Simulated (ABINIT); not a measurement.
The system is PbO (Litharge).

```
Pb O
1.0
     3.99000    0.00000    0.00000
     0.00000    3.99000    0.00000
     0.00000    0.00000    5.01000
Pb O
2 2
Direct
  0.50000 0.00000 0.76000
  0.00000 0.50000 0.24000
  0.50000 0.50000 0.00000
  0.00000 0.00000 0.00000
```

Base run:

* Program: ABINIT 10.8.3 (patched build)
* Functional: PBE
* Potentials or basis: JTH PAW PBE v2.0
* Cutoff: 626 eV
* k mesh: 7 × 7 × 6
* Occupations: fermi-dirac, width 0.05 eV
* Spin: no spin polarisation

Its results: band gap on the k mesh 1.42 eV, indirect (least direct gap 2.37 eV); pressure 2.9 GPa; largest force 0.017 eV/Å.

Q: After a change of settings the same cell gave: band gap on the k mesh 1.37 eV, indirect (least direct gap 2.23 eV); pressure 5.1 GPa; largest force 0.314 eV/Å. Which change was it?
A. functional from PBE to PBEsol; potentials or basis from JTH PAW PBE v2.0 to PseudoDojo NC SR PBEsol v0.4.1 standard; cutoff from 626 eV to 1143 eV
B. functional from PBE to LDA; potentials or basis from JTH PAW PBE v2.0 to JTH PAW LDA v2.0 sp; valence electrons from 40 to 20
C. functional from PBE to PBEsol; k mesh from 7 × 7 × 6 to 3 × 3 × 2
D. potentials or basis from JTH PAW PBE v2.0 to JTH PAW PBE v2.0 sp; valence electrons from 40 to 20

A: D.

Caveats: spin-orbit coupling is left out, which as a rule narrows the gap of such compounds by several tenths of an eV; an odd mesh through Γ misses points on the zone boundary, where band edges often lie (some runs); this set keeps more shells in the core, which shifts pressures and gaps (some runs); the mesh misses the band edges, which the band path finds closer together (some runs).

Not every run made on this cell is shown here.

Wall-clock times with 4 atoms in the input: PBEsol band structure, 3.4 min; LDA band structure, 3.5 min; PBEsol single point (4 runs), 67 s to 12 min each; PBE band structure, 4 min; PBE single point (3 runs), 67 s to 5.2 min each. They ran on one thread of various Arm Neoverse and Intel Xeon processors. Launch command of the longest: `abinit run.abi > log 2>&1`. The times give a sense of scale, and aren't a controlled comparison. The hosts were shared, so the times are rough.
